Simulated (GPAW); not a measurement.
A run of GPAW 26.7.0 is set up as follows.

run.py

```python
from ase import Atoms
from ase.dft.bandgap import bandgap
from ase.io import write
from ase.units import GPa
from ase.parallel import parprint
from gpaw import GPAW, PW

atoms = Atoms(['Hg', 'Hg', 'Hg', 'Te', 'Te', 'Te'],
              cell=[[4.6554375016, 0.0, 0.0],
                    [-2.3277187508, 4.0317271421, 0.0],
                    [0.0, 0.0, 10.42318864]],
              scaled_positions=[[0.68385847, 0.0, 0.3333333333],
                                [0.0, 0.68385847, 0.6666666667],
                                [0.31614153, 0.31614153, 0.0],
                                [0.51442905, 0.0, 0.8333333333],
                                [0.0, 0.51442905, 0.1666666667],
                                [0.48557095, 0.48557095, 0.5]],
              pbc=True)

calc = GPAW(mode=PW(600),
            xc='MGGA_X_R2SCAN+MGGA_C_R2SCAN',
            kpts={'size': (5, 5, 2), 'gamma': True},
            occupations={'name': 'fermi-dirac', 'width': 0.05},
            nbands=44,
            convergence={'density': 1e-05, 'energy': 1e-05},
            maxiter=150,
            txt='gpaw.txt')
atoms.calc = calc
energy = atoms.get_potential_energy()
forces = atoms.get_forces()
stress = atoms.get_stress()
calc.write('gs.gpw')
write('result.traj', atoms)
parprint(f'Energy: {energy:.6f} eV')
parprint('Forces (eV/A):')
parprint(forces.round(4))
parprint('Stress (GPa):', (stress / GPa).round(3))
parprint('Fermi level:', round(calc.get_fermi_level(), 4), 'eV')
parprint(f'Gap: {bandgap(calc)[0]:.4f} eV, direct: {bandgap(calc, direct=True)[0]:.4f} eV')

path = atoms.cell.bandpath('GMKGALHA,LM,KH', npoints=100, eps=1e-4)
bs_calc = calc.fixed_density(kpts=path, symmetry='off', nbands=75,
                             convergence={'bands': 'CBM+6.0', 'eigenstates': 1e-6}, txt='bands.txt')
bs = bs_calc.band_structure()
bs.write('bs.json')
parprint(f'Gap on the path: {bandgap(bs_calc)[0]:.4f} eV')
```

Potentials or basis: GPAW PAW data sets (gpaw-data 1.2.1), pw.

Launch:

```console
$ OMP_NUM_THREADS=1 mpirun -n 4 gpaw python run.py
```

(1) What does it give for the band gap on the k mesh?

(2) Estimate the largest force.

(3) Predict the band gap along the path.

Results:

(1) 0.87 eV, indirect (least direct gap 1.06 eV).

(2) 0.013 eV/Å.

(3) 0.87 eV, indirect (least direct gap 1.05 eV).

Caveat: the PAW data sets were made with another functional, which shifts forces and pressure a little; spin-orbit coupling is left out, which moves the levels of the heavy elements.

The r2SCAN band structure behind this (6 atoms in its input) needed 20 min on 4 MPI ranks of Intel Xeon at 2.5 GHz (Skylake/Cascade Lake). The host was shared with other jobs, which can slow a run.
